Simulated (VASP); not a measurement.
# Cu3Sb (Fm-3m) in VASP: single point with PBEsol

Aim: the single point of Cu3Sb with PBEsol.

Program: VASP 6.6.1. These are calculated values, not measurements. Logs are shortened: lines on timing, memory, paths and dates and some standing lists are left out, and cuts for length are marked.

## 1. The cell of the first run

It takes space group Fm-3m (No. 225, cubic). Conventional cell: a = 6.226 Å, b = 6.226 Å, c = 6.226 Å, α = 90.00°, β = 90.00°, γ = 90.00°. Cu (site symmetry m-3m) has 8 Cu at 2.70 Å and 6 Sb at 3.11 Å within 3.6 Å. Within 3.6 Å of Cu (site symmetry -43m) lie 10 Cu at 2.70 to 3.11 Å and 4 Sb at 2.70 Å. Sb (site symmetry m-3m) has 14 Cu at 2.70 to 3.11 Å within 3.6 Å.

## 2. Single point, PBEsol

File INCAR:

```
SYSTEM = Cu3Sb
PREC = Accurate
ENCUT = 600
EDIFF = 1E-6
ISMEAR = -1
SIGMA = 0.1
LREAL = .False.
LASPH = .True.
NELM = 120
ALGO = Normal
ISIF = 2
LWAVE = .False.
LCHARG = .False.
GGA = PS
NBANDS = 27
GGA_COMPAT = .False.
```

File KPOINTS:

```
regular mesh
0
Gamma
  6 6 6
  0 0 0
```

File POSCAR:

```
Cu3Sb
1.0
    0.0000000000      3.1129520000      3.1129520000
    3.1129520000      0.0000000000      3.1129520000
    3.1129520000      3.1129520000      0.0000000000
Cu Sb
3 1
Direct
    0.5000000000      0.5000000000      0.5000000000
    0.2500000000      0.2500000000      0.2500000000
    0.7500000000      0.7500000000      0.7500000000
    0.0000000000      0.0000000000      0.0000000000
```

Potentials or basis: VASP PAW PBE potentials, release 64 (Cu, Sb).

Launch:

```sh
$ cat potpaw_PBE.64/Cu/POTCAR potpaw_PBE.64/Sb/POTCAR > POTCAR
$ mpirun -np 1 vasp_std > vasp.out
```

OUTCAR:

```text
SYSTEM = Cu3Sb
   PREC = Accurate
   ENCUT = 600
   EDIFF = 1E-6
   ISMEAR = -1
   LREAL = .False.
   LASPH = .True.
   NELM = 120
   ISIF = 2
   GGA = PS

 ion  position               nearest neighbor table
   1  0.500  0.500  0.500-   2 2.70   2 2.70   2 2.70   2 2.70   3 2.70   3 2.70   3 2.70   3 2.70
                             4 3.11   4 3.11   4 3.11   4 3.11   4 3.11   4 3.11
   2  0.250  0.250  0.250-   4 2.70   4 2.70   4 2.70   1 2.70   4 2.70   1 2.70   1 2.70   1 2.70

   3  0.750  0.750  0.750-   1 2.70   1 2.70   1 2.70   1 2.70   4 2.70   4 2.70   4 2.70   4 2.70

   4  0.000  0.000  0.000-   3 2.70   3 2.70   3 2.70   2 2.70   3 2.70   2 2.70   2 2.70   2 2.70
                             1 3.11   1 3.11   1 3.11   1 3.11   1 3.11   1 3.11

  LATTYP: Found a face centered cubic cell.
 ALAT       =     6.2259040000

  Lattice vectors:

 A1 = (   0.0000000000,   3.1129520000,   3.1129520000)
 A2 = (   3.1129520000,   0.0000000000,   3.1129520000)
 A3 = (   3.1129520000,   3.1129520000,   0.0000000000)

Analysis of symmetry for initial positions (statically):
=====================================================================
 Subroutine PRICEL returns:
 Original cell was already a primitive cell.

 Routine SETGRP: Setting up the symmetry group for a
 face centered cubic supercell.

 Subroutine GETGRP returns: Found 48 space group operations
 (whereof 48 operations were pure point group operations)
 out of a pool of 48 trial point group operations.

The static configuration has the point symmetry O_h .

Analysis of symmetry for dynamics (positions and initial velocities):
=====================================================================
 Subroutine PRICEL returns:
 Original cell was already a primitive cell.

 Routine SETGRP: Setting up the symmetry group for a
 face centered cubic supercell.

 Subroutine GETGRP returns: Found 48 space group operations
 (whereof 48 operations were pure point group operations)
 out of a pool of 48 trial point group operations.

The dynamic configuration has the point symmetry O_h .

 Subroutine INISYM returns: Found 48 space group operations
 (whereof 48 operations are pure point group operations),
 and found     1 'primitive' translations

----------------------------------------------------------------------------------------

                                     Primitive cell

[... 75 lines left out ...]
 SYSTEM =  Cu3Sb
   PREC   = accura    normal or accurate (medium, high low for compatibility)
   ISTART =      0    job   : 0-new  1-cont  2-samecut
   ICHARG =      2    charge: 1-file 2-atom 10-const
   ISPIN  =      1    spin polarized calculation?
   LNONCOLLINEAR =      F non collinear calculations
   LSORBIT =      F    spin-orbit coupling
   LASPH  =      T    aspherical Exc in radial PAW
   ENCUT  =  600.0 eV  44.10 Ry    6.64 a.u.   8.79  8.79  8.79*2*pi/ulx,y,z
   NELM   =    120;   NELMIN=  2; NELMDL= -5     # of ELM steps
   EDIFF  = 0.1E-05   stopping-criterion for ELM
   LREAL  =      F    real-space projection
[... 7 lines left out ...]
   TEBEG  =    0.0;   TEEND  =   0.0 temperature during run
   PSTRESS=    0.0 pullay stress
   NELECT =      38.0000    total number of electrons
   NUPDOWN=      -1.0000    fix difference up-down
   EMIN   =  10.00;   EMAX   =-10.00  energy-range for DOS
   EFERMI =   0.00;   METHOD = LEGACY
   ISMEAR =    -1;   SIGMA  =   0.10  broadening in eV -4-tet -1-fermi 0-gaus
   EFERMI_NEDOS =   21; number of points for ismear=-14 and -15
   IALGO  =     38    algorithm
   IMIX   =      4    mixing-type and parameters
     AMIX     =   0.40;   BMIX     =  1.00
     AMIX_MAG =   1.60;   BMIX_MAG =  1.00
  volume/ion in A,a.u.               =      15.08       101.79
  Fermi-wavevector in a.u.,A,eV,Ry     =   1.403310  2.651871 26.793665  1.969279
  Thomas-Fermi vector in A             =   2.525985
   LORBIT       =      0    0 simple, 1 ext, 2 COOP (PROOUT), +10 PAW based schemes
   GGA     = PS    functional components
   LHFCALC =     F    Hartree Fock is set to
   AEXX    =    0.0000 exact exchange contribution
   IVDW    =     0    specifies the selected vdW correction
   LEPSILON=     F    determine dielectric tensor
   LRPA    =     F    only Hartree local field effects (RPA)
 non-spin polarized calculation
  energy-cutoff  :      600.00
  volume of cell :       60.33
 maximum number of plane-waves:      2044
   NGX = 17   NGY = 17   NGZ = 17

 number of electron      37.9999971 magnetization

 Free energy of the ion-electron system (eV)
  ---------------------------------------------------
  ext. energy  EPLUGINS =         0.00000000
  ---------------------------------------------------
  free energy    TOTEN  =       -16.75520695 eV

  energy without entropy =      -16.70024675  energy(sigma->0) =      -16.72772685

 E-fermi :   8.8830     XC(G=0): -11.9976

 val. band max:        8.7736923120   @ k =   0.5000   0.3333   0.0000
 cond. band min:       8.9025124019   @ k =   0.5000   0.0000   0.0000
 fundamental gap:      0.1288200900
 Fermi energy:         8.8830141729

 k-point     1 :       0.0000    0.0000    0.0000
  band No.  band energies     occupation
      1      -3.6919      2.00000
      2       3.8834      2.00000
      3       3.8834      2.00000
      4       3.8834      2.00000
      5       4.4502      2.00000
      6       4.4502      2.00000
[... 469 lines left out ...]
     26      18.0906      0.00000
     27      19.2679      0.00000

------------------------ aborting loop because EDIFF is reached ----------------------------------------

  FORCE on cell =-STRESS in cart. coord.  units (eV):
  Direction    XX          YY          ZZ          XY          YZ          ZX
  --------------------------------------------------------------------------------------
  -------------------------------------------------------------------------------------
  Total       -1.5410490     -1.5410490     -1.5410490      0.0000000      0.0000000     -0.0000000
  in kB      -40.9241581    -40.9241581    -40.9241581      0.0000000      0.0000000     -0.0000000
  external PRESSURE =     -40.9241581 kB  Pullay stress =       0.0000000 kB

 VOLUME and BASIS-vectors are now :
 -----------------------------------------------------------------------------
  energy-cutoff  :      600.00
  volume of cell :       60.33
      direct lattice vectors                 reciprocal lattice vectors
     0.000000000  3.112952000  3.112952000    -0.160619245  0.160619245  0.160619245
     3.112952000  0.000000000  3.112952000     0.160619245 -0.160619245  0.160619245
     3.112952000  3.112952000  0.000000000     0.160619245  0.160619245 -0.160619245

 POSITION                                       TOTAL-FORCE (eV/Angst)
 -----------------------------------------------------------------------------------
      3.11295      3.11295      3.11295        -0.000000     -0.000000     -0.000000
      1.55648      1.55648      1.55648         0.000000      0.000000      0.000000
      4.66943      4.66943      4.66943        -0.000000      0.000000     -0.000000
      0.00000      0.00000      0.00000        -0.000000     -0.000000     -0.000000
 -----------------------------------------------------------------------------------
    total drift:                                0.000000      0.000000      0.000000

  FREE ENERGIE OF THE ION-ELECTRON SYSTEM (eV)
  ---------------------------------------------------
  free  energy   TOTEN  =       -16.7552069549 eV

  energy  without entropy=      -16.7002467538  energy(sigma->0) =      -16.72772685
```

OSZICAR:

```text
N       E                     dE             d eps       ncg     rms          rms(c)
DAV:   1     0.279708010240E+03    0.27971E+03   -0.18004E+04   880   0.226E+03
DAV:   2     0.111112046168E+01   -0.27860E+03   -0.26863E+03   867   0.370E+02
DAV:   3    -0.191153265631E+02   -0.20226E+02   -0.19536E+02  1013   0.140E+02
DAV:   4    -0.196447761364E+02   -0.52945E+00   -0.52617E+00  1276   0.248E+01
DAV:   5    -0.196527352549E+02   -0.79591E-02   -0.79576E-02  1272   0.248E+00    0.145E+01
DAV:   6    -0.191979845525E+02    0.45475E+00   -0.38663E+01   932   0.140E+02    0.101E+01
DAV:   7    -0.167685978953E+02    0.24294E+01   -0.87667E+00  1053   0.766E+01    0.261E+00
DAV:   8    -0.167729030396E+02   -0.43051E-02   -0.70793E-01  1128   0.185E+01    0.140E+00
DAV:   9    -0.167905513300E+02   -0.17648E-01   -0.22397E-01  1089   0.138E+01    0.133E+00
DAV:  10    -0.167565507431E+02    0.34001E-01   -0.72079E-02  1061   0.763E+00    0.466E-01
DAV:  11    -0.167561600866E+02    0.39066E-03   -0.57360E-03  1172   0.892E-01    0.366E-01
DAV:  12    -0.167559513923E+02    0.20869E-03   -0.18073E-04  1475   0.285E-01    0.418E-01
DAV:  13    -0.167551938278E+02    0.75756E-03   -0.18098E-03  1064   0.105E+00    0.118E-01
DAV:  14    -0.167552146947E+02   -0.20867E-04   -0.17078E-04  1156   0.161E-01    0.108E-01
DAV:  15    -0.167552084374E+02    0.62573E-05   -0.46372E-05   984   0.148E-01    0.287E-02
DAV:  16    -0.167552070780E+02    0.13594E-05   -0.11875E-05   890   0.889E-02    0.167E-02
DAV:  17    -0.167552069549E+02    0.12312E-06   -0.71495E-07   486   0.220E-02
   1 F= -.16755207E+02 E0= -.16727727E+02  d E =-.549602E-01
```

stdout:

```text
POSCAR found type information on POSCAR CuSb
 POSCAR found :  2 types and       4 ions
 scaLAPACK will be used
 -----------------------------------------------------------------------------
|                                                                             |
|                                                                             |
|     You enforced a specific xc type in the INCAR file but a different       |
|     I HOPE YOU KNOW WHAT YOU ARE DOING!                                     |
|                                                                             |
 -----------------------------------------------------------------------------

 LDA part: xc-table for (Slater+PW92), standard interpolation
 POSCAR, INCAR and KPOINTS ok, starting setup
 FFT: planning ... GRIDC
 FFT: planning ... GRID_SOFT
 FFT: planning ... GRID
 WAVECAR not read
 entering main loop
```

Wall time 50 s (1 thread of AMD EPYC 7R43 (Zen 3), shared host); peak memory 0.17 GiB.

Results:

```
Free energy            : -16.7552 eV
Pressure               : -4.1 GPa
Band gap on the k mesh : zero (bands 19 and 20 overlap by 1.17 eV)
```

Caveat: the cell stands under tension; the PAW data sets were made with another functional, which shifts forces and pressure a little; spin-orbit coupling is left out, which moves the levels of the heavy elements.
